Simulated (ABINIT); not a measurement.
# HfS2: band structure with TB-mBJ

**Measured values to compare with.**

From “Stress-Tuned Optical Transitions in Layered 1T-MX2 (M=Hf, Zr, Sn; X=S, Se) Crystals”, 2022, pmc:9565717, for a bulk crystal of HfS2: band gap 1.96 eV (indirect).

HfS2:

```
Hf S
1.0
     3.63966    0.00000    0.00000
    -1.81983    3.15204    0.00000
     0.00000    0.00000    6.05556
Hf S
1 2
Direct
  0.00000 0.00000 0.00000
  0.33333 0.66667 0.23605
  0.66667 0.33333 0.76395
```

The cell is a database's computed one.

```
Program             : ABINIT 10.8.3 (patched build)
Task                : band structure
Functional          : TB-mBJ
Potentials or basis : JTH PAW LDA v2.0
Cutoff              : 653 eV
k mesh              : 7 × 7 × 4
Occupations         : fermi-dirac, width 0.05 eV
Spin                : no spin polarisation
Fine-grid cutoff    : 1251.72 eV
```

```yaml
Band_gap_on_the_k_mesh: 2.02 eV, indirect (least direct gap 2.69 eV)
Band_gap_along_the_path: 1.97 eV, indirect (least direct gap 2.73 eV)
Valence_electrons_inside_the_program's_atomic_spheres: Hf 9.27; S 3.67
```

Levels at the corners of the path, in eV from the valence-band top:
```csv
point,band 10,band 11,band 12,band 13,band 14,band 15
Γ,-0.13,-0.13,-0.05,2.77,2.77,3.56
M,-2.13,-1.56,-1.25,2.08,4.89,4.92
K,-1.86,-1.86,-1.58,3.50,4.45,4.45
Γ,-0.13,-0.13,-0.05,2.77,2.77,3.56
A,-1.31,-0.21,-0.21,2.75,2.75,3.82
L,-2.09,-1.11,-0.86,1.97,4.86,4.97
H,-1.88,-1.67,-1.67,3.65,4.25,4.25
A,-1.31,-0.21,-0.21,2.75,2.75,3.82
```

It took 10 min on 1 thread of Arm Neoverse V2 (shared host), peak memory 0.21 GiB.

Against the measured gap of HfS2, 1.96 eV (indirect; quoted in “Stress-Tuned Optical Transitions in Layered 1T-MX2 (M=Hf, Zr, Sn; X=S, Se) Crystals”, 2022, pmc:9565717), the calculated 1.97 eV is off by +0.01 eV. Spin-orbit coupling on Hf is left out. The value is that of TB-mBJ, without temperature or zero-point motion. The cell is a database's relaxed one, not the measured one, which moves gaps too.

Caveat: the constant c of TB-mBJ comes from the pseudo density here, which moves gaps by up to 0.3 eV between sets of potentials; spin-orbit coupling is left out, which moves the levels of the heavy elements.
